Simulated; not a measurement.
## B2O3 (Cmc2_1): zone-centre phonons and dielectric response

Perturbation theory with PBEsol in a plane-wave code on the PBEsol cell, ground state and force constants on a 6×6×6 mesh. Calculated for a static, non-magnetic cell.

It is orthorhombic, Cmc2_1 (No. 36); conventional cell a = 7.826 Å, b = 4.625 Å, c = 4.135 Å, 7.48 Å³ an atom. Around B lie 4 O at 1.38–1.51 Å; around O lie 2 B at 1.38 Å; around O lie 3 B at 1.50–1.51 Å.

```yaml
crystal:
  lattice:
    - [3.91320, -2.31229, 0.00000]
    - [3.91320, 2.31229, 0.00000]
    - [0.00000, 0.00000, 4.13475]
  atoms:
    - { symbol: B, position: [0.32395, 0.00634, 0.43231] }
    - { symbol: B, position: [0.67605, 0.99366, 0.93231] }
    - { symbol: B, position: [0.00634, 0.32395, 0.93231] }
    - { symbol: B, position: [0.99366, 0.67605, 0.43231] }
    - { symbol: O, position: [0.24477, 0.75523, 0.49995] }
    - { symbol: O, position: [0.75523, 0.24477, 0.99995] }
    - { symbol: O, position: [0.66029, 0.92084, 0.58142] }
    - { symbol: O, position: [0.33971, 0.07916, 0.08142] }
    - { symbol: O, position: [0.92084, 0.66029, 0.08142] }
    - { symbol: O, position: [0.07916, 0.33971, 0.58142] }
```

Optical modes without the longitudinal term:
```
ω (cm⁻¹)  degeneracy  IR intensity, summed over the level ((D/Å)²/amu)
     278           1                                              0.01
     287           1                                              0.25
     322           1                                              0.36
     374           1                                              0.00
     437           1                                              0.07
     506           1                                              2.71
     538           1                                              0.00
     568           1                                              0.48
     576           1                                              5.34
     658           1                                              0.00
     685           1                                             10.25
     692           1                                              1.21
     770           1                                              4.39
     805           1                                              0.10
     808           1                                              0.00
     842           1                                             65.21
     849           1                                              0.00
     864           1                                             64.44
     865           1                                             20.88
     903           1                                              0.17
     947           1                                              0.00
     983           1                                             25.96
    1037           1                                              0.06
    1102           1                                              3.58
    1178           1                                              4.65
    1241           1                                              0.00
    1242           1                                             52.56
```

All optical modes at Γ are real, from 278 to 1242 cm⁻¹ without the longitudinal term; this says nothing of other wave vectors. With the long-range field the highest mode reaches 1513 cm⁻¹. Of the real levels 20 are infrared active, the strongest at 842 cm⁻¹.

The clamped-ion dielectric constant comes out as 3.12, 2.97 and 3.02 along x, y and z. With the ions relaxed, ε⁰ is 6.3, 6.2 and 6.3 along x, y and z. Born charges, averaged over directions: B +2.59, O -1.73 e.

For comparison, on the r2SCAN cell the mean ε∞ is 2.89 with r2SCAN (ground state on 6×6×6; least gap 9.36 eV).

Run times: 7 timed runs behind this took 11 s to 2.5 min of wall time each (median 40 s), on 4 threads of AMD EPYC (Zen 3). Among them: PBE band structure (10 atoms), 11 s; r2SCAN single point (10 atoms), 12 s; PBEsol relaxation (10 atoms), 28 s; PBE relaxation (10 atoms), 40 s; r2SCAN relaxation (10 atoms), 59 s; PBEsol phonon run, 2.5 min. Launch command: `dft run input.yaml --threads 4 --pin off --max-ram 6451MiB --backend cpu --events-out ev --progress --plain --runs-dir out`. Each time covers all that its run computed. The hosts were shared, so the times are rough. The program was a development build.
